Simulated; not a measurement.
# Li2S with an Li vacancy: field gradients at two levels of theory

Cell: a supercell of Li2S (antifluorite type, Fm-3m) built from a structure deposited in the COD, with the ions relaxed around the defect (PBE).

```cif
data_Li15S8
_symmetry_space_group_name_H-M 'F-43m'
_symmetry_Int_Tables_number 216
_cell_length_a 11.3780
_cell_length_b 11.3780
_cell_length_c 11.3780
_cell_angle_alpha 90.000
_cell_angle_beta 90.000
_cell_angle_gamma 90.000
loop_
_atom_site_label
_atom_site_type_symbol
_atom_site_symmetry_multiplicity
_atom_site_Wyckoff_symbol
_atom_site_fract_x
_atom_site_fract_y
_atom_site_fract_z
Li1 Li 24 g 0.7500 0.0036 0.7500
Li7 Li 4 b 0.0000 0.5000 0.0000
Li8 Li 4 d 0.7500 0.7500 0.7500
Li9 Li 24 f 0.0000 0.7638 0.0000
Li15 Li 4 c 0.2500 0.2500 0.2500
S16 S 16 e 0.3715 0.1285 0.3715
S19 S 16 e 0.8748 0.8748 0.6252
```

One atom of each set is listed; the run and its k-mesh use a cell of 23 atoms with edges of 8.05, 8.05, 8.05 Å.

First run. Method: Kohn–Sham DFT, PBE, plane waves and PAW, scalar-relativistic, 420 eV cutoff, Γ-centred 3×3×3 k-points, Fermi–Dirac smearing 0.01 eV, cell charge -1.

```csv
site,V_zz (10²¹ V/m²),η
Li1,0.033,0.20
Li9,0.079,0.78
S16,-2.20,0.00
S19,-0.43,0.00
```

Second run. The same atoms and settings, except that the functional is r2SCAN and the cutoff is 500 eV.

Task: What does the second run give?

Result: 

| site | V_zz | η | change of V_zz |
| --- | --- | --- | --- |
| Li1 | 0.033 | 0.07 | 0.00 |
| Li9 | 0.079 | 0.72 | 0.00 |
| S16 | -2.01 | 0.00 | +0.19 |
| S19 | -0.42 | 0.00 | +0.01 |

The largest change of V_zz is on S16, from -2.20 to -2.01. In per cent, |V_zz| changes by -9 on S (all sites that start above 0.5). Sites without a gradient aren't listed.

The defect repeats with the cell of 23 atoms, so it feels its images: sites between two images don't show the values beside a lone defect, and zeros or small values of η there can come from the images' arrangement. A uniform background compensates the cell's charge. With these PAW files V_zz is typically within 2 to 3 % of all-electron values, but misses above 10 % occur on Li.

Run times: of two timed runs behind this (inputs of 23 atoms), the shorter needed 29 s of wall time and the longer 30 s, on one thread of Arm Neoverse V2. Launch command: `dft run input.yaml --threads 1 --pin off --max-ram 2560MiB --backend cpu --events-out ev --progress --plain --runs-dir out`. The hosts were shared, and the program was a development build.
